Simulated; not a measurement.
# An elastic constant from a strain scan in Al$_{2}$O$_{3}$

The calculation used DFT PBEsol, scalar-relativistic, plane waves, PAW. Settings: plane waves to 420 eV, k-mesh 12×12×4 (Γ-centred), Gaussian smearing 0.05 eV. No spin polarisation. Energies are free energies at this smearing, counted from the undisturbed cell; pressure is positive in compression.

Zero of the scan (relaxed at this level; this form isn't the usual structure):

```
CELL_PARAMETERS angstrom
2.86231 0.00000 0.00000
-1.43115 2.47883 0.00000
0.00000 0.00000 9.31962
ATOMIC_POSITIONS crystal
Al 0.00000 0.00000 0.14876
Al 0.00000 0.00000 0.85124
O 0.33333 0.66667 0.22158
O 0.66667 0.33333 0.00000
O 0.33333 0.66667 0.77842
```

The cell holds layers and no dispersion correction was added, so their binding is poorly described.

The cell is strained by ε times the Voigt pattern (0, 1, 0, 0, 0, 0) (xx, yy, zz, yz, xz, xy; engineering shear) with fractional coordinates fixed. The cell holds 5 atoms in V0 = 66.12 Å³. The stress column is τ = (1/V0) dE/dε, got from the stress tensor σ (compression positive) at each point as −det(1 + εP) σ : P(1 + εP)⁻¹, with P the pattern as a tensor.

```
      ε  ΔE (meV/atom)  τ (GPa)
-0.1000        187.191  -50.632
-0.0750         99.382  -34.867
-0.0500         41.726  -21.363
-0.0250          9.856   -9.822
 0.0000          0.000    0.014
 0.0250          8.884    8.372
 0.0500         33.666   15.447
 0.0750         71.867   21.410
 0.0875         95.321   24.024
 0.1000              ?        ?
```

**Question.** Which combination of elastic constants does this scan measure, and how large is it?

**Answer.** For small ε, τ = τ0 + Kε with K = pᵀCp, which for this pattern is C22 in the Cartesian frame shown. The parabola through τ at ε = -0.0250, 0 and 0.0250 has slope K = 364 GPa at zero. The energies per cell, E = NΔE, of the same two points give K = 2[E(ε₊)/ε₊ − E(ε₋)/ε₋]/[(ε₊ − ε₋)V0] = 363 GPa, in agreement. These are clamped-ion values.

**Question.** Predict the withheld row at ε = 0.1000 from the harmonic law, and compare.

**Answer.** ΔE = V0(τ0 ε + Kε²/2)/N = 150.297 meV/atom and τ = 36.40 GPa. The calculation gives 121.368 meV/atom and 26.42 GPa: the energy lies 19 % below the harmonic value, as bonds soften when stretched.

Forces appear on the atoms along this scan, and letting them relax would lower the energy and soften the response.

Cost: 10 runs of about 2.4 core-minutes in all, on Intel Xeon Platinum 8259CL (Skylake/Cascade Lake) (shared hosts).